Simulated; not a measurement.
# Li2O with a defect (Cu on a Li site): a single-point run

Aim: the field gradients at the nuclei of Li2O with a defect (Cu on a Li site), from a sound single-point run.

Program: an electronic-structure code. Level of theory: DFT, PBE, plane-wave PAW, default files, scalar-relativistic. These are calculated values, not measurements.

## (1) The system as given

The structure is cubic, space group F-43m (No. 216). The conventional cell has a = 7.376 Å, b = 7.376 Å, c = 7.376 Å, α = 90.00°, β = 90.00°, γ = 90.00°. Cu (site symmetry -43m) has 4 O at 1.60 Å as nearest neighbours. Li (site symmetry 2mm) has 4 O at 1.60 Å as nearest neighbours. Li (site symmetry -43m) is surrounded by 4 O at 1.60 Å. O (site symmetry 3m) has 7 Li at 1.60 Å and 1 Cu at 1.60 Å as nearest neighbours. O (site symmetry 3m) has 8 Li at 1.60 Å as nearest neighbours.

Structure file:

```
CELL_PARAMETERS angstrom
0.00000 3.68800 3.68800
3.68800 0.00000 3.68800
3.68800 3.68800 0.00000
ATOMIC_POSITIONS crystal
Cu 0.12500 0.12500 0.12500
Li 0.12500 0.12500 0.62500
Li 0.12500 0.62500 0.12500
Li 0.12500 0.62500 0.62500
Li 0.62500 0.12500 0.12500
Li 0.62500 0.12500 0.62500
Li 0.62500 0.62500 0.12500
Li 0.62500 0.62500 0.62500
Li 0.37500 0.37500 0.37500
Li 0.37500 0.37500 0.87500
Li 0.37500 0.87500 0.37500
Li 0.37500 0.87500 0.87500
Li 0.87500 0.37500 0.37500
Li 0.87500 0.37500 0.87500
Li 0.87500 0.87500 0.37500
Li 0.87500 0.87500 0.87500
O 0.00000 0.00000 0.00000
O 0.00000 0.00000 0.50000
O 0.00000 0.50000 0.00000
O 0.00000 0.50000 0.50000
O 0.50000 0.00000 0.00000
O 0.50000 0.00000 0.50000
O 0.50000 0.50000 0.00000
O 0.50000 0.50000 0.50000
```

## (2) The run

input.yaml reads:

```yaml
crystal:
  lattice:
    - [0.0, 3.688, 3.688]
    - [3.688, 0.0, 3.688]
    - [3.688, 3.688, 0.0]
  atoms:
    - { symbol: Cu, position: [0.125, 0.125, 0.125] }
    - { symbol: Li, position: [0.125, 0.125, 0.625] }
    - { symbol: Li, position: [0.125, 0.625, 0.125] }
    - { symbol: Li, position: [0.125, 0.625, 0.625] }
    - { symbol: Li, position: [0.625, 0.125, 0.125] }
    - { symbol: Li, position: [0.625, 0.125, 0.625] }
    - { symbol: Li, position: [0.625, 0.625, 0.125] }
    - { symbol: Li, position: [0.625, 0.625, 0.625] }
    - { symbol: Li, position: [0.375, 0.375, 0.375] }
    - { symbol: Li, position: [0.375, 0.375, 0.875] }
    - { symbol: Li, position: [0.375, 0.875, 0.375] }
    - { symbol: Li, position: [0.375, 0.875, 0.875] }
    - { symbol: Li, position: [0.875, 0.375, 0.375] }
    - { symbol: Li, position: [0.875, 0.375, 0.875] }
    - { symbol: Li, position: [0.875, 0.875, 0.375] }
    - { symbol: Li, position: [0.875, 0.875, 0.875] }
    - { symbol: O, position: [0.0, 0.0, 0.0] }
    - { symbol: O, position: [0.0, 0.0, 0.5] }
    - { symbol: O, position: [0.0, 0.5, 0.0] }
    - { symbol: O, position: [0.0, 0.5, 0.5] }
    - { symbol: O, position: [0.5, 0.0, 0.0] }
    - { symbol: O, position: [0.5, 0.0, 0.5] }
    - { symbol: O, position: [0.5, 0.5, 0.0] }
    - { symbol: O, position: [0.5, 0.5, 0.5] }
kpoints:
  mp_grid: { grid: [4, 4, 4] }
scf:
  occupations: { method: fermi_dirac, width: 0.01 }
  max_iter: 75
hamiltonian:
  xc: pbe
  pseudopotentials: { kind: paw }
output:
  forces: true
  stress: true
  populations: true
  efg:
    quadrupole_moments_barn: { Cu: -0.22, Li: -0.0401, O: -0.02558 }
    contact_densities: true
```

Run with:

```
$ dft run input.yaml --threads 1 --pin off --max-ram 2560MiB --backend cpu --events-out ev --progress --plain --runs-dir out
```

**Question.** How will this run end, and is anything wrong with its input?

The program finished normally. It gives a pressure of 246 GPa and a largest force of 10.4 eV/Å, which is large; a structure far from rest gives such values too, whatever the setting.

All distances are much too short, so cores begin to overlap. The shortest distance in the input is 1.60 Å, between atoms 1 (Cu) and 19 (O).

Fix: use the intended lattice or bond lengths.

Run times: of two timed runs behind this (inputs of 24 atoms), the shorter took 14 s of wall time and the longer 18 s, on one thread of Arm Neoverse V1. The hosts were shared, and the program was a development build.
